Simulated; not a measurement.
# YOF (R-3m), symmetry broken, then relaxed

Theory: DFT LDA, scalar-relativistic, plane waves, PAW. Settings: plane waves to 420 eV, k-mesh 6×6×8 (Γ-centred), Gaussian smearing 0.05 eV. No spin polarisation. Energies are free energies at this smearing, counted from the undisturbed cell; pressure is positive in compression.

Reference structure (relaxed at this level; it needn't be the usual structure):

```
CELL_PARAMETERS angstrom
1.86877 -3.23680 0.00000
3.73754 0.00000 0.00000
1.86877 -1.07893 12.38278
ATOMIC_POSITIONS crystal
Y 0.87910 0.87910 0.36270
Y 0.37910 0.37910 0.86270
Y 0.62090 0.62090 0.13730
Y 0.12090 0.12090 0.63730
O 0.93940 0.93940 0.18181
O 0.43940 0.43940 0.68181
O 0.56060 0.56060 0.31819
O 0.06060 0.06060 0.81819
F 0.81521 0.81521 0.55438
F 0.31521 0.31521 0.05438
F 0.68479 0.68479 0.94562
F 0.18479 0.18479 0.44562
```

The atoms are displaced (Å, in the unstrained cell):

```csv
atom,ux,uy,uz
Y1,0.231,0.088,-0.099
Y2,0.231,0.088,-0.099
Y3,0.231,0.088,-0.099
Y4,0.231,0.088,-0.099
O5,0.231,0.088,-0.099
O6,0.231,0.088,-0.099
O7,0.231,0.088,-0.099
O8,0.231,0.088,-0.099
F9,-0.463,-0.177,0.198
F10,-0.463,-0.177,0.198
F11,-0.463,-0.177,0.198
F12,-0.463,-0.177,0.198
```

The atoms are then relaxed in that fixed cell.

Q: Does the relaxation return to the undisturbed structure?

A: Yes (up to a choice of domain or origin): same space group and volume, and an energy 0.0 meV/atom from it. The disturbance itself cost 913.5 meV/atom. The final space group reads R-3m (tolerance 0.05 Å) and the volume changes by 0.00 %.

Final structure:

```
Y O F
1.0
     1.86877   -3.23680    0.00000
     3.73754    0.00000    0.00000
     1.86877   -1.07893   12.38278
Y O F
4 4 4
Direct
  0.87910 0.87909 0.36270
  0.37910 0.37909 0.86270
  0.62090 0.62090 0.13730
  0.12090 0.12090 0.63730
  0.93940 0.93940 0.18180
  0.43940 0.43940 0.68180
  0.56060 0.56059 0.31820
  0.06060 0.06059 0.81820
  0.81521 0.81521 0.55438
  0.31521 0.31521 0.05438
  0.68479 0.68479 0.94562
  0.18479 0.18479 0.44562
```

The relaxation, step by step (energy from the first step):

```tsv
step	ΔE (meV/atom)	largest force component (eV/Å)	pressure (GPa)
1	0.0	15.899	n/a
2	-605.5	5.348	n/a
3	-811.3	2.175	n/a
4	-908.1	0.351	n/a
5	-913.4	0.027	n/a
6	-913.4	0.112	n/a
7	-913.5	0.000	n/a
```

Cost: 3 runs of about 19 core-minutes in all, on Arm Neoverse V2 (shared hosts).